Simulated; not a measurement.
Runs of the program on LiVO2. The structure is trigonal, space group R-3m (No. 166). Conventional cell: a = 2.837 Å, b = 2.837 Å, c = 14.773 Å, α = 90.00°, β = 90.00°, γ = 120.00°. Around V (site symmetry -3m) lie 6 O at 1.98 Å. Around O (site symmetry 3m) lie 3 V at 1.98 Å and 3 Li at 2.12 Å. Li (site symmetry -3m) has 6 O at 2.12 Å as nearest neighbours.

```tsv
task	level	cutoff (eV)	basis error allowed	pressure (GPa)	moment (μB)	largest force (eV/Å)
single point	PBEsol	405	0.001 eV/atom	-1.1	0.00	1.15
band structure	PBEsol	375	0.002 eV/atom	-1.1	0.00	1.15
band structure	LDA	374	0.002 eV/atom	-7.7	0.00	(a)
band structure	r2SCAN	374	0.002 eV/atom	11.3	2.00	(b)
```

Alike in all rows: potentials or basis all-electron LAPW, scalar-relativistic; spin collinear, ferromagnetic start; cell as given; k mesh 11 × 11 × 11; smearing fermi-dirac 0.05 eV.

Task: Fill in the values left out.

Result: (a) 0.89; (b) 0.87.

Caveats: forces of over 1 eV/Å show positions far from the minimum, so gaps and moduli don't describe the material at rest (some runs).

Not every run made on this cell is shown here.

Wall times with 4 atoms in the input: r2SCAN band structure, 59 s; LDA band structure, 84 s; PBEsol band structure, 1.9 min; PBEsol single point, 2.2 min. They ran on 4 threads of Arm Neoverse V2. Each time covers all that its run computed. The hosts were shared, so the times are rough. The program was a development build.
